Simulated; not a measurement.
The calculation used DFT PBE, scalar-relativistic, plane waves, PAW. Settings: cutoff 420 eV, Γ-centred meshes spaced at most about 0.3 Å⁻¹, and about 0.25 Å⁻¹ or finer for metals (2π included), Gaussian smearing. No spin polarisation.

Temperature and zero-point effects are left out.

Two forms of TiGe2 were relaxed alike.

A. Space group P4/mmm (No. 123), tetragonal, a = 2.899 Å, c = 6.170 Å. Ti has 8 Ge at 2.75 Å and 4 Ti at 2.90 Å; around Ge lie 1 Ge at 2.51 Å, 4 Ti at 2.75 Å and 4 Ge at 2.90 Å.

B. Space group I4/mmm (No. 139), tetragonal, a = 3.376 Å, c = 8.640 Å. Ti has 10 Ge at 2.77–2.92 Å and 4 Ti at 3.38 Å; Ge has 5 Ti at 2.77–2.92 Å, 5 Ge at 2.80–2.83 Å and 4 Ge at 3.38 Å.

Question: Which form is favoured at zero pressure, and by what margin per atom?

Answer: A is lower, by 56 meV/atom. A has space group P4/mmm (No. 123), 17.3 Å³/atom and no gap on its mesh; B has the MoSi2 (C11b) type, space group I4/mmm (No. 139), 16.4 Å³/atom and no gap. Counting Ge atoms around Ti (those within 1.25 times the shortest such distance or 1.15 times the sum of covalent radii), A has Ti 8 and B has Ti 10. A holds Ge–Ge pairs (shortest 2.51 Å); in B the shortest Ge–Ge distance is 2.80 Å, near bonding range too. The lower one is the more open, so pressure narrows the difference. Both come from invented guesses. Shaken at random and relaxed again, A came back. The lowest form computed isn't among them: it has space group Fddd (No. 70), 16.2 Å³/atom, is reached from a cell as deposited in COD and lies 109 meV/atom below the best shown.

Cells without such a test can be saddle points. Some candidate types were left out of the draw beforehand, so a known form may be missing.
